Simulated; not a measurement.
# TiAu: the effect of functional

TiAu:

```
Au Ti
1.0
     2.92551    0.00000    0.00000
    -1.46276    2.53357    0.00000
     0.00000    0.00000    4.46105
Au Ti
1 1
Direct
  0.33333 0.66667 0.50000
  0.00000 0.00000 0.00000
```

Measurements of this composition are mostly on another form, of space group No. 51.

The cell isn't the ideal one: volume scaled by 0.94.

Alike in all runs:

- Program: an electronic-structure code
- Task: single point
- Potentials or basis: all-electron LAPW, scalar-relativistic
- Basis error allowed: 0.001 eV/atom
- k mesh: 10 × 10 × 6
- Occupations: fermi-dirac, width 0.05 eV
- Spin: no spin polarisation

**Question.** One run gave: pressure 1.0 GPa. Which functional did it use?
A. LDA
B. PBEsol
C. r2SCAN

**Answer.** B.

| functional | cutoff | pressure (GPa) |
| --- | --- | --- |
| LDA | 248 eV (chosen from the basis error) | -3.6 |
| PBEsol | 249 eV (chosen from the basis error) | 1.0 |
| r2SCAN | 249 eV (chosen from the basis error) | 5.3 |

Wall-clock times with 2 atoms in the input: LDA single point, 33 s; PBEsol single point, 41 s; r2SCAN single point, 42 s. They ran on one thread of Arm Neoverse V2. This isn't a like-for-like benchmark. The hosts were shared with other jobs. The program was a development build.
